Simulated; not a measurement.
Input and command of a calculation (plane waves; scalar-relativistic PAW potentials unless the input names others):

```yaml
crystal:
  lattice:
    - [-1.5856630593, 1.5856630593, 2.2429838522]
    - [1.5856630593, -1.5856630593, 2.2429838522]
    - [1.5856630593, 1.5856630593, -2.2429838522]
  atoms:
    - { symbol: Hf, position: [0.0, 0.0, 0.0] }
basis:
  ecutwfc: "80 eV"
kpoints:
  mp_grid: { grid: [16, 16, 16] }
hamiltonian:
  xc: pbe
scf:
  occupations: { method: gaussian, width: 0.1 }
  max_iter: 75
output:
  forces: true
  eigenvalues: true
  stress: true
```

```bash
dft run input.yaml --threads 2 --pin off --max-ram 5120MiB --backend cpu --events-out ev --progress --plain --runs-dir out
```

Abridged log:
```
Pseudopotentials: kind: paw
Pseudopotential: Hf, paw, valence charge 26, recommended cutoff 420 eV (normal)
Functional definition: PBE
Crystal: 1 atom, lattice volume = 22.558 Å³
Basis set: ecut = 80 eV, 27 PW (Γ), exchange–correlation on 20×20×20 points (8 copies of the dense FFT grid, shifted against one another)
Bands: 17, of which v1, the nominal top of the filled ones, is band 13 counted from 1 (12 counted from 0)
Symmetry: 16 space group operations
Space group: I4/mmm (ITA 139), of the structure as read, at distance tolerance 2.8e-5 Å
k-points: 349 of 4096
Initial density: superposition of atomic densities (neutral atoms: chi_scale 0, normalization atom), corrected by the library's trained network
Initial wavefunctions: pseudopotential atomic-orbital guess
Functional: x = pbe(κ = 0.804, μ = 0.21951497), c = pbe(β = 0.06672455)
SCF iter   1: F=—  HF=-15422.683873 eV  |F-HF|=—  |Δ(HF+E_count)|=         —  Δρ=1.94e0  dr2=6.91e2  ethr=1.77e-3  ⟨swp⟩=1.0  Hψ=12805  notcnv=0
SCF iter   2: F=—  HF=-14864.348777 eV  |F-HF|=—  |Δ(HF+E_count)|=    5.58e2  Δρ=4.70e-1  dr2=5.56e1  ethr=1.77e-3  ⟨swp⟩=3.0  Hψ=19687  notcnv=0  defer=91
SCF iter   3: F=—  HF=-14821.857181 eV  |F-HF|=—  |Δ(HF+E_count)|=    4.25e1  Δρ=1.23e-1  dr2=4.19e0  ethr=1.77e-3  ⟨swp⟩=3.0  Hψ=15811  notcnv=0  defer=56
SCF iter   4: F=—  HF=-14818.903820 eV  |F-HF|=—  |Δ(HF+E_count)|=    2.95e0  Δρ=2.64e-2  dr2=2.01e-1  ethr=1.77e-3  ⟨swp⟩=2.4  Hψ=12773  notcnv=0  defer=60
SCF iter   5: F=—  HF=-14818.722145 eV  |F-HF|=—  |Δ(HF+E_count)|=   1.82e-1  Δρ=1.26e-3  dr2=4.42e-4  ethr=7.73e-4  ⟨swp⟩=2.0  Hψ=10182  notcnv=0  defer=61
SCF iter   6: F=—  HF=-14818.721771 eV  |F-HF|=—  |Δ(HF+E_count)|=   3.74e-4  Δρ=4.35e-5  dr2=3.81e-7  ethr=1.70e-6  ⟨swp⟩=2.1  Hψ=9033  notcnv=0  defer=61
SCF iter   7: F=—  HF=-14818.745251 eV  |F-HF|=—  |Δ(HF+E_count)|=   2.35e-2  Δρ=3.42e-5  dr2=1.59e-7  ethr=3.85e-10  ⟨swp⟩=6.5  Hψ=28256  notcnv=0
SCF iter   8: F=-14818.745251 eV  HF=-14818.745251 eV  |F-HF|=2.71e-8  |Δ(HF+E_count)|=   1.35e-7  Δρ=1.53e-5  dr2=3.39e-8  ethr=3.85e-10  ⟨swp⟩=3.0  Hψ=13842  notcnv=0
SCF 1 converged in 8 iterations: F = -14818.745251 eV  dr2 = 3.39e-8
SCF converged after 8 iterations
Free energy (F): -14818.745251 eV
Harris-Foulkes:  -14818.745251 eV  (|F-HF|=2.71e-8)
Internal energy: -14818.742499 eV  (E = F + TS)
E sigma→0 (E₀):  -14818.743875 eV
Entropy (-TS):   -0.002753 eV (-2.753 meV/atom)
Fermi energy:    17.475283 eV
--- Forces (eV/Å), atoms counted from 1 ---
  atom   1  Hf     0.00000000     0.00000000     0.00000000
--- Stress (GPa, compression-positive) ---
     1386.477464       0.000000       0.000000
        0.000000    1386.477464       0.000000
        0.000000       0.000000    1189.000157
  P = ⅓ Tr σ = 1320.6517 GPa (13206.517 kbar)
```

Problem. What should be changed?

Solution. The fault is a cutoff far too low (basis.ecutwfc: 420 → "80 eV", the first being the value of the sound run). Setting it back cures it. The log, from which this was withheld above, says: «Warning: basis.ecutwfc = 80 eV is below the records' recommended 420 eV, and the density's cutoff is lower with it unless basis.ecutrho_ratio is high enough to keep the records' density cutoff: compare with a run at a higher cutoff» The run converged all the same, with an energy at zero smearing 902.5 eV/atom above the reference's, pressure 1320.65 GPa, largest force 0.000 eV/Å, no gap on the mesh, so convergence alone doesn't show that an input is right. A reference run on usual settings, whose relaxation ended at this geometry, converged, and the end of its own relaxation has pressure -0.01 GPa, largest force 0.000 eV/Å, no gap on the mesh.

The run took 1.1 s on 2 threads of Intel(R) Xeon(R) Platinum 8488C (Sapphire Rapids), with other jobs on the host, peak memory 0.32 GiB.